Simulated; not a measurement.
Input for the program (plane-wave DFT, PAW):

```yaml
crystal:
  lattice:
    - [6.3931260417, 0.0, 0.0]
    - [-3.1965630209, 5.5366095617, 0.0]
    - [0.0, 0.0, 28.711479291]
  atoms:
    - { symbol: "N", position: [0.1666666667, 0.3333333333, 0.2786341978] }
    - { symbol: "N", position: [0.1666666667, 0.8333333333, 0.2786341978] }
    - { symbol: "N", position: [0.6666666667, 0.3333333333, 0.2786341978] }
    - { symbol: "N", position: [0.6666666667, 0.8333333333, 0.2786341978] }
    - { symbol: Ga, position: [0.3333333333, 0.1666666667, 0.3010162816] }
    - { symbol: Ga, position: [0.3333333333, 0.6666666667, 0.3010162816] }
    - { symbol: Ga, position: [0.8333333333, 0.1666666667, 0.3010162816] }
    - { symbol: Ga, position: [0.8333333333, 0.6666666667, 0.3010162816] }
    - { symbol: "N", position: [0.3333333333, 0.1666666667, 0.3693395736] }
    - { symbol: "N", position: [0.3333333333, 0.6666666667, 0.3693395736] }
    - { symbol: "N", position: [0.8333333333, 0.1666666667, 0.3693395736] }
    - { symbol: "N", position: [0.8333333333, 0.6666666667, 0.3693395736] }
    - { symbol: Ga, position: [0.1666666667, 0.3333333333, 0.3917216573] }
    - { symbol: Ga, position: [0.1666666667, 0.8333333333, 0.3917216573] }
    - { symbol: Ga, position: [0.6666666667, 0.3333333333, 0.3917216573] }
    - { symbol: Ga, position: [0.6666666667, 0.8333333333, 0.3917216573] }
    - { symbol: "N", position: [0.1655682432, 0.333972437, 0.4638282962] }
    - { symbol: "N", position: [0.16625369, 0.8319827672, 0.4641427639] }
    - { symbol: "N", position: [0.6681540951, 0.3335791961, 0.4642557748] }
    - { symbol: "N", position: [0.6666270953, 0.8331193607, 0.4616644179] }
    - { symbol: Ga, position: [0.3328918424, 0.1671092803, 0.4791520269] }
    - { symbol: Ga, position: [0.3399878876, 0.6692615451, 0.4830747919] }
    - { symbol: Ga, position: [0.8304771927, 0.1594348546, 0.4831988011] }
    - { symbol: Ga, position: [0.8300851666, 0.669950989, 0.4828630883] }
    - { symbol: "N", position: [0.3327901492, 0.1675754882, 0.5576417413] }
    - { symbol: "N", position: [0.3427133715, 0.6712898466, 0.5542468513] }
    - { symbol: "N", position: [0.8285782115, 0.1566045863, 0.5546187401] }
    - { symbol: "N", position: [0.8289727598, 0.6713565546, 0.5545330532] }
    - { symbol: Ga, position: [0.1626441695, 0.3376152714, 0.5653092428] }
    - { symbol: Ga, position: [0.1640923482, 0.8273827341, 0.5633671185] }
    - { symbol: Ga, position: [0.6729812061, 0.3361448438, 0.5633383859] }
    - { symbol: Ga, position: [0.6664008199, 0.8329216397, 0.5957487561] }
basis:
  ecutwfc: 420
kpoints:
  mp_grid: { grid: [3, 3, 1] }
hamiltonian:
  xc: pbe
  dispersion: d3bj
scf:
  occupations: { method: gaussian, width: 0.05 }
output:
  forces: true
  eigenvalues: true
  write_density: true
  volumetric_format: npy
efield:
  axis: 3
  dipole_correction: true
  ramp_width: 0.04
```

Command:
```bash
dft run input.yaml --threads 4 --pin off --max-ram 12288MiB --backend cpu --events-out ev --progress --plain --runs-dir out
```

Level of theory: DFT PBE+D3(BJ), scalar-relativistic, plane waves, PAW.

Abridged output (iterations and final results):

```
SCF iter   1: F=—  HF=-66680.459225 eV  |F-HF|=—  |Δ(HF+E_count)|=         —  Δρ=8.10e-3  dr2=7.96e-1  ethr=1.77e-3  p=0.714 e·Å  D=1.27e-1 V/Å  ΔV_dip=-3.65 eV  dr2_dipole=9.76e-2  V_vac-E_F(+/−)=3.81/7.46 eV  ⟨swp⟩=7.8  Hψ=3650  notcnv=0  defer=96
efield: sawtooth ramp at fractional position 0.9172 (placed from the atoms, in the widest stretch of the axis that holds none; the zero of the levels goes with the place), width 0.0400; the density the first Hamiltonian is built on has a dipole p = 0.714 e·Å; the dipole correction subtracts the counter field D = 1.27e-1 V/Å, which shifts the + side's vacuum level by -3.65 eV against the − side's; the planar-averaged density in the ramp window peaks in size at 5.6e-6 e/Å³
SCF iter   2: F=—  HF=-66680.726483 eV  |F-HF|=—  |Δ(HF+E_count)|=   2.67e-1  Δρ=1.28e-2  dr2=1.80e0  ethr=2.76e-4  p=0.778 e·Å  D=1.39e-1 V/Å  ΔV_dip=-3.98 eV  dr2_dipole=1.16e-2  V_vac-E_F(+/−)=3.73/7.71 eV  ⟨swp⟩=3.2  Hψ=1726  notcnv=0  defer=131
SCF iter   3: F=—  HF=-66680.399746 eV  |F-HF|=—  |Δ(HF+E_count)|=   3.27e-1  Δρ=6.41e-3  dr2=3.42e-1  ethr=2.76e-4  p=0.767 e·Å  D=1.37e-1 V/Å  ΔV_dip=-3.92 eV  dr2_dipole=8.21e-3  V_vac-E_F(+/−)=3.74/7.66 eV  ⟨swp⟩=3.0  Hψ=1200  notcnv=0  defer=127
SCF iter   4: F=—  HF=-66680.366612 eV  |F-HF|=—  |Δ(HF+E_count)|=   3.31e-2  Δρ=5.59e-3  dr2=1.73e-1  ethr=1.19e-4  p=0.804 e·Å  D=1.43e-1 V/Å  ΔV_dip=-4.11 eV  dr2_dipole=3.66e-4  V_vac-E_F(+/−)=3.48/7.59 eV  ⟨swp⟩=2.0  Hψ=1188  notcnv=0  defer=127
SCF iter   5: F=—  HF=-66680.347765 eV  |F-HF|=—  |Δ(HF+E_count)|=   1.88e-2  Δρ=1.96e-3  dr2=3.59e-2  ethr=6.02e-5  p=0.785 e·Å  D=1.40e-1 V/Å  ΔV_dip=-4.01 eV  dr2_dipole=3.47e-3  V_vac-E_F(+/−)=3.63/7.64 eV  ⟨swp⟩=1.8  Hψ=874  notcnv=0  defer=127
SCF iter   6: F=—  HF=-66680.348985 eV  |F-HF|=—  |Δ(HF+E_count)|=   1.22e-3  Δρ=1.28e-3  dr2=4.28e-2  ethr=1.25e-5  p=0.824 e·Å  D=1.47e-1 V/Å  ΔV_dip=-4.21 eV  dr2_dipole=7.52e-4  V_vac-E_F(+/−)=3.48/7.69 eV  ⟨swp⟩=2.4  Hψ=1367  notcnv=0  defer=127
SCF iter   7: F=—  HF=-66680.344047 eV  |F-HF|=—  |Δ(HF+E_count)|=   4.94e-3  Δρ=7.88e-4  dr2=1.29e-2  ethr=1.25e-5  p=0.796 e·Å  D=1.42e-1 V/Å  ΔV_dip=-4.07 eV  dr2_dipole=2.47e-3  V_vac-E_F(+/−)=3.63/7.70 eV  ⟨swp⟩=2.0  Hψ=1019  notcnv=0  defer=127
SCF iter   8: F=—  HF=-66680.343291 eV  |F-HF|=—  |Δ(HF+E_count)|=   7.56e-4  Δρ=5.76e-4  dr2=3.94e-3  ethr=4.47e-6  p=0.809 e·Å  D=1.44e-1 V/Å  ΔV_dip=-4.14 eV  dr2_dipole=3.99e-4  V_vac-E_F(+/−)=3.59/7.73 eV  ⟨swp⟩=2.0  Hψ=1023  notcnv=0  defer=127
SCF iter   9: F=—  HF=-66680.343097 eV  |F-HF|=—  |Δ(HF+E_count)|=   1.94e-4  Δρ=2.87e-4  dr2=6.36e-4  ethr=1.37e-6  p=0.814 e·Å  D=1.45e-1 V/Å  ΔV_dip=-4.16 eV  dr2_dipole=3.92e-8  V_vac-E_F(+/−)=3.57/7.73 eV  ⟨swp⟩=2.0  Hψ=998  notcnv=0  defer=127
SCF iter  10: F=—  HF=-66680.343144 eV  |F-HF|=—  |Δ(HF+E_count)|=   4.71e-5  Δρ=1.93e-4  dr2=3.60e-4  ethr=2.21e-7  p=0.814 e·Å  D=1.45e-1 V/Å  ΔV_dip=-4.16 eV  dr2_dipole=1.74e-5  V_vac-E_F(+/−)=3.56/7.72 eV  ⟨swp⟩=2.0  Hψ=986  notcnv=0  defer=127
SCF iter  11: F=—  HF=-66680.343152 eV  |F-HF|=—  |Δ(HF+E_count)|=   8.36e-6  Δρ=1.27e-4  dr2=2.05e-4  ethr=1.25e-7  p=0.813 e·Å  D=1.45e-1 V/Å  ΔV_dip=-4.16 eV  dr2_dipole=2.71e-6  V_vac-E_F(+/−)=3.56/7.72 eV  ⟨swp⟩=2.0  Hψ=970  notcnv=0  defer=127
SCF iter  12: F=—  HF=-66680.343163 eV  |F-HF|=—  |Δ(HF+E_count)|=   1.02e-5  Δρ=9.65e-5  dr2=1.15e-4  ethr=7.10e-8  p=0.812 e·Å  D=1.45e-1 V/Å  ΔV_dip=-4.15 eV  dr2_dipole=1.95e-6  V_vac-E_F(+/−)=3.56/7.72 eV  ⟨swp⟩=2.0  Hψ=992  notcnv=0  defer=127
SCF iter  13: F=—  HF=-66680.343169 eV  |F-HF|=—  |Δ(HF+E_count)|=   6.03e-6  Δρ=5.54e-5  dr2=4.31e-5  ethr=3.99e-8  p=0.811 e·Å  D=1.44e-1 V/Å  ΔV_dip=-4.15 eV  dr2_dipole=1.17e-6  V_vac-E_F(+/−)=3.56/7.71 eV  ⟨swp⟩=2.0  Hψ=1012  notcnv=0  defer=127
SCF iter  14: F=—  HF=-66680.343267 eV  |F-HF|=—  |Δ(HF+E_count)|=   9.82e-5  Δρ=2.79e-5  dr2=1.15e-5  ethr=1.50e-8  p=0.811 e·Å  D=1.44e-1 V/Å  ΔV_dip=-4.14 eV  dr2_dipole=5.35e-9  V_vac-E_F(+/−)=3.56/7.71 eV  ⟨swp⟩=2.0  Hψ=1137  notcnv=0  defer=127
SCF iter  15: F=—  HF=-66680.343276 eV  |F-HF|=—  |Δ(HF+E_count)|=   9.21e-6  Δρ=1.64e-5  dr2=5.34e-6  ethr=4.00e-9  p=0.811 e·Å  D=1.44e-1 V/Å  ΔV_dip=-4.14 eV  dr2_dipole=9.61e-8  V_vac-E_F(+/−)=3.57/7.71 eV  ⟨swp⟩=2.0  Hψ=1021  notcnv=0  defer=127
SCF iter  16: F=—  HF=-66680.343277 eV  |F-HF|=—  |Δ(HF+E_count)|=   5.64e-7  Δρ=1.15e-5  dr2=2.79e-6  ethr=1.85e-9  p=0.811 e·Å  D=1.44e-1 V/Å  ΔV_dip=-4.15 eV  dr2_dipole=1.24e-7  V_vac-E_F(+/−)=3.56/7.71 eV  ⟨swp⟩=2.0  Hψ=1469  notcnv=0  defer=127
SCF iter  17: F=—  HF=-66680.343277 eV  |F-HF|=—  |Δ(HF+E_count)|=   4.23e-8  Δρ=8.05e-6  dr2=1.41e-6  ethr=9.70e-10  p=0.811 e·Å  D=1.44e-1 V/Å  ΔV_dip=-4.14 eV  dr2_dipole=2.65e-8  V_vac-E_F(+/−)=3.57/7.71 eV  ⟨swp⟩=2.6  Hψ=992  notcnv=0  defer=127
SCF iter  18: F=—  HF=-66680.343277 eV  |F-HF|=—  |Δ(HF+E_count)|=   7.20e-7  Δρ=5.60e-6  dr2=8.38e-7  ethr=4.91e-10  p=0.811 e·Å  D=1.44e-1 V/Å  ΔV_dip=-4.15 eV  dr2_dipole=1.08e-7  V_vac-E_F(+/−)=3.56/7.71 eV  ⟨swp⟩=2.8  Hψ=1137  notcnv=0  defer=127
SCF iter  19: F=—  HF=-66680.343278 eV  |F-HF|=—  |Δ(HF+E_count)|=   3.36e-7  Δρ=3.99e-6  dr2=3.77e-7  ethr=2.91e-10  p=0.811 e·Å  D=1.44e-1 V/Å  ΔV_dip=-4.15 eV  dr2_dipole=4.83e-9  V_vac-E_F(+/−)=3.57/7.71 eV  ⟨swp⟩=2.0  Hψ=992  notcnv=0  defer=127
SCF iter  20: F=—  HF=-66680.343278 eV  |F-HF|=—  |Δ(HF+E_count)|=   1.64e-7  Δρ=2.70e-6  dr2=1.66e-7  ethr=1.31e-10  p=0.811 e·Å  D=1.44e-1 V/Å  ΔV_dip=-4.15 eV  dr2_dipole=1.15e-8  V_vac-E_F(+/−)=3.57/7.71 eV  ⟨swp⟩=2.2  Hψ=1054  notcnv=0  defer=127
SCF iter  21: F=-66680.343278 eV  HF=-66680.343278 eV  |F-HF|=2.54e-7  |Δ(HF+E_count)|=   1.13e-7  Δρ=2.05e-6  dr2=8.24e-8  ethr=3.47e-11  p=0.811 e·Å  D=1.44e-1 V/Å  ΔV_dip=-4.15 eV  dr2_dipole=2.79e-9  V_vac-E_F(+/−)=3.57/7.71 eV  ⟨swp⟩=19.6  Hψ=4608  notcnv=0
SCF 1 converged in 21 iterations: F = -66680.343278 eV  dr2 = 8.24e-8
SCF converged after 21 iterations
Free energy (F): -66680.343278 eV
Harris-Foulkes:  -66680.343278 eV  (|F-HF|=2.54e-7)
Internal energy: -66680.293803 eV  (E = F + TS)
E sigma→0 (E₀):  -66680.318541 eV
Entropy (-TS):   -0.049475 eV (-1.546 meV/atom)
Fermi energy:    0.428798 eV
Dipole field:    D = 0.144387 V/Å  (p = 0.810922 e·Å, saw-weighted, corrected)
Work function:   Φ+ = 3.5654 eV   Φ− = 7.7110 eV
Levels:          The Fermi level and band energies are counted from a zero that moves with the ramp; work functions are not
--- Per-component energies (eV) ---
  E_band       = -3121.063714
  E_kinetic    = 3924.449008
  E_local      = -451577.458893  (includes V_loc(G=0)·N_el)
  E_nonlocal   = 7580.778117
  E_hartree    = 223022.348490
  E_xc         = -2052.274362
  E_vxc        = -2133.099903  (∫ρ·V_xc dr)
  E_paw        = -33906.338961  (= ΣΔE_a)
  E_vpaw       = -6967.726434  (= ΣTr[D̂ρ^β])
  E_aug_tail   = 0.000259  (compensation charges beyond the density's cutoff)
  E_efield     = 0.058543  (sawtooth field / dipole correction)
  E_vefield    = 7.355074  (∫n·V_field dr)
  E_ewald      = 186334.520511
  E_disp       = -6.376514  (pairwise vdW)
  E_smearing   = -0.049475  (= −TS)
--- Forces (eV/Å), atoms counted from 1 ---
  atom   1  N      0.00990393    -0.00578990     1.36827482
  atom   2  N     -0.00280064     0.00975987     1.37055991
  atom   3  N     -0.00956735    -0.00234998     1.37001965
  atom   4  N      0.00393858    -0.00235465     1.37396150
  atom   5  Ga     0.00025217     0.00030881    -2.45142828
  atom   6  Ga    -0.00157991    -0.00061159    -2.37193179
  atom   7  Ga    -0.00063499     0.00163520    -2.37098783
  atom   8  Ga     0.00118150    -0.00112114    -2.38767606
  atom   9  N      0.00608987    -0.00085520     2.16825834
  atom  10  N     -0.03166289    -0.01250483     2.01018074
  atom  11  N     -0.00712045     0.03384977     2.00732364
  atom  12  N      0.03178336    -0.02076350     2.03342913
  atom  13  Ga    -0.14411003     0.07712442    -1.01387188
  atom  14  Ga     0.01668670    -0.14885344    -1.01090149
  atom  15  Ga     0.14297929     0.05714632    -1.00500126
  atom  16  Ga    -0.01370219     0.01086422    -1.08680996
  atom  17  N      0.00550938     0.00053101    -0.01967930
  atom  18  N      0.00681306     0.00423795    -0.01632355
  atom  19  N     -0.00498140    -0.00702230    -0.02230590
  atom  20  N     -0.00747710     0.00260595     0.01319380
  atom  21  Ga    -0.00046051     0.00034482     0.00444535
  atom  22  Ga    -0.02284618    -0.02255888    -0.05346700
  atom  23  Ga     0.00744745     0.03782852    -0.04487355
  atom  24  Ga     0.01614437    -0.01061107     0.03099745
  atom  25  N     -0.02535050     0.00761739    -0.05201715
  atom  26  N     -0.01779808    -0.04096175     0.06678432
  atom  27  N      0.01997590     0.06590719     0.01569201
  atom  28  N      0.02487339    -0.02230751    -0.03488505
  atom  29  Ga     0.10342551    -0.06359924    -0.15217154
  atom  30  Ga    -0.06399576     0.03695583     0.03648211
  atom  31  Ga    -0.05848148     0.03743083     0.04357883
  atom  32  Ga     0.01557011    -0.02188359     0.18106728
--- Band table (eV; the first three rows and the last of 5) ---
  k-point 0: bands = ["-17.8364", "-17.3364", "-17.1939", "-17.0947", "-17.0722", "-16.7786", "-16.7698", "-16.7678", "-15.9962", "-15.9916", "-15.9642", "-15.9531", "-15.9422", "-15.9119", "-15.8893", "-15.8751", "-15.8716", "-15.8218", "-15.8142", "-15.6727", "-15.5995", "-15.5191", "-15.4743", "-15.4681", "-15.3856", "-15.3842", "-15.3597", "-15.3574", "-15.3454", "-15.2412", "-15.2354", "-15.1936", "-15.1914", "-15.1487", "-15.1370", "-15.0842", "-15.0808", "-15.0020", "-14.9975", "-14.9832", "-14.7073", "-14.4437", "-14.4362", "-14.3095", "-14.3070", "-14.2682", "-14.2066", "-14.2042", "-14.1486", "-14.1227", "-14.1213", "-14.1134", "-14.0768", "-14.0732", "-14.0466", "-14.0456", "-14.0 ...
  k-point 1: bands = ["-17.6765", "-17.3042", "-17.1482", "-17.0851", "-17.0728", "-16.8548", "-16.7675", "-16.7604", "-16.0126", "-16.0039", "-15.9784", "-15.9413", "-15.9327", "-15.9005", "-15.8853", "-15.8703", "-15.8411", "-15.8121", "-15.7665", "-15.7112", "-15.5561", "-15.4996", "-15.4824", "-15.4621", "-15.3965", "-15.3761", "-15.3505", "-15.3257", "-15.3210", "-15.2525", "-15.2417", "-15.1999", "-15.1960", "-15.1625", "-15.1250", "-15.1086", "-15.0846", "-15.0390", "-15.0252", "-15.0122", "-14.7913", "-14.5631", "-14.4671", "-14.3782", "-14.2899", "-14.2893", "-14.1828", "-14.1702", "-14.1538", "-14.1410", "-14.1293", "-14.1084", "-14.0921", "-14.0761", "-14.0705", "-14.0459", "-14.0 ...
  k-point 2: bands = ["-17.6768", "-17.3037", "-17.1506", "-17.0849", "-17.0708", "-16.8547", "-16.7673", "-16.7607", "-16.0131", "-16.0035", "-15.9785", "-15.9408", "-15.9325", "-15.9006", "-15.8851", "-15.8708", "-15.8424", "-15.8111", "-15.7665", "-15.7111", "-15.5561", "-15.4998", "-15.4826", "-15.4620", "-15.3967", "-15.3759", "-15.3507", "-15.3246", "-15.3219", "-15.2510", "-15.2425", "-15.1987", "-15.1976", "-15.1634", "-15.1263", "-15.1102", "-15.0813", "-15.0341", "-15.0259", "-15.0157", "-14.7892", "-14.5646", "-14.4712", "-14.3754", "-14.2904", "-14.2897", "-14.1813", "-14.1698", "-14.1533", "-14.1410", "-14.1288", "-14.1085", "-14.0923", "-14.0762", "-14.0707", "-14.0466", "-14.0 ...
  k-point 4: bands = ["-17.6769", "-17.3079", "-17.1324", "-17.0918", "-17.0787", "-16.8540", "-16.7700", "-16.7588", "-16.0252", "-15.9966", "-15.9811", "-15.9351", "-15.9287", "-15.8953", "-15.8835", "-15.8749", "-15.8496", "-15.8058", "-15.7668", "-15.7114", "-15.5534", "-15.5009", "-15.4886", "-15.4573", "-15.3960", "-15.3773", "-15.3507", "-15.3270", "-15.3171", "-15.2498", "-15.2463", "-15.1993", "-15.1960", "-15.1622", "-15.1248", "-15.1084", "-15.0857", "-15.0380", "-15.0260", "-15.0120", "-14.7911", "-14.5654", "-14.4715", "-14.3755", "-14.2919", "-14.2885", "-14.1795", "-14.1727", "-14.1517", "-14.1398", "-14.1325", "-14.1071", "-14.0918", "-14.0723", "-14.0711", "-14.0459", "-14.0 ...
```

The calculation finished and met its thresholds.

The run took 53 s on 4 threads of Intel(R) Xeon(R) Platinum 8488C (Sapphire Rapids), on a shared host, peak memory 3.2 GiB.

Spin polarisation was left out, and a magnetic state may lie lower.